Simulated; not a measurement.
Free-standing chains of the atoms of TiB, named by their start (strip: triangular double chain, ladder: square double chain); atoms and period are relaxed, and energies count from relaxed bulk TiB (F-43m, 15.25 Å³/atom, gap on the mesh 0.00 eV).

Computed with an electronic-structure code, DFT PBE, scalar-relativistic, plane waves, PAW.

Settings: cutoff 420 eV, Γ-centred mesh 1×1×17 on the computed 2-atom cell, Gaussian smearing of 0.05 eV; collinear spin from starting moments 1.5 0.5 μB.

Start (dimerised chain):

```xyz
2
Lattice="9.0000 0.0000 0.0000 0.0000 9.3000 0.0000 0.0000 0.0000 3.8657" Properties=species:S:1:pos:R:3 pbc="T T T"
Ti    4.5000    4.6500    0.0000
B     4.5000    4.6500    1.7975
```

Problem. Relax it.

Solution. The free energy falls by 74 meV/atom.

```
excess energy (eV per host atom)                      : 2.477
period (Å)                                            : 3.938
gap on the mesh (eV)                                  : 0
highest filled level or Fermi level under vacuum (eV) : 3.57
size of the moment (μB per cell)                      : 0.04
```

Relaxed structure:
```
CELL_PARAMETERS angstrom
9.00000 0.00000 0.00000
0.00000 9.30000 0.00000
0.00000 0.00000 3.93831
ATOMIC_POSITIONS crystal
Ti 0.50000 0.50000 0.98250
B 0.50000 0.50000 0.48250
```

Each run keeps its start's symmetry and one magnetic start, so lower states can exist.

The run took 58 s on 2 threads of Arm Neoverse V1, on a shared host, peak memory 0.53 GiB.